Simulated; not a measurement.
Task: Write an input for a full relaxation of cell and atoms of LaF3 with PBEsol (scalar-relativistic), a cutoff of 420 eV (density cutoff 4 times that), a Γ-centred 12×12×12 mesh and Gaussian smearing of 0.05 eV, without spin polarisation. Stop at forces under 0.01 eV/Å and stress under 0.04 GPa, or after 60 steps. Forces, stress and eigenvalues are wanted. The structure:
```
CELL_PARAMETERS angstrom
-1.8980304594 1.8980304594 3.3116074029
1.8980304594 -1.8980304594 3.3116074029
1.8980304594 1.8980304594 -3.3116074029
ATOMIC_POSITIONS crystal
La 0.0000000000 0.0000000000 0.0000000000
F 0.2500000000 0.7500000000 0.5000000000
F 0.7500000000 0.2500000000 0.5000000000
F 0.5000000000 0.5000000000 0.0000000000
```

Result: 
```yaml
crystal:
  lattice:
    - [-1.8980304594, 1.8980304594, 3.3116074029]
    - [1.8980304594, -1.8980304594, 3.3116074029]
    - [1.8980304594, 1.8980304594, -3.3116074029]
  atoms:
    - { symbol: La, position: [0.0, 0.0, 0.0] }
    - { symbol: F, position: [0.25, 0.75, 0.5] }
    - { symbol: F, position: [0.75, 0.25, 0.5] }
    - { symbol: F, position: [0.5, 0.5, 0.0] }
basis:
  ecutwfc: 420
  ecutrho_ratio: 4
kpoints:
  mp_grid: { grid: [12, 12, 12] }
hamiltonian:
  xc: pbesol
scf:
  occupations: { method: gaussian, width: 0.05 }
output:
  forces: true
  stress: true
  eigenvalues: true
relax:
  f_tol: 0.01
  max_steps: 60
  cell: { stress_tol: 0.04 }
```

Launched as:
```sh
dft run input.yaml --threads 4 --pin off --max-ram 8192MiB --backend cpu --events-out ev --progress --plain --runs-dir out
```

Run as written, it has 32 valence electrons, 927 plane waves at Γ (in the final cell), 16 symmetry operations and 163 irreducible k-points; it took 38 SCF iterations in all. Run time: 8.7 s on 4 threads of Intel(R) Xeon(R) 6975P-C (Granite Rapids), with other jobs on the host, peak memory 0.53 GiB.

The chain of runs began from a cell from COD that may be a prediction, expanded in volume.
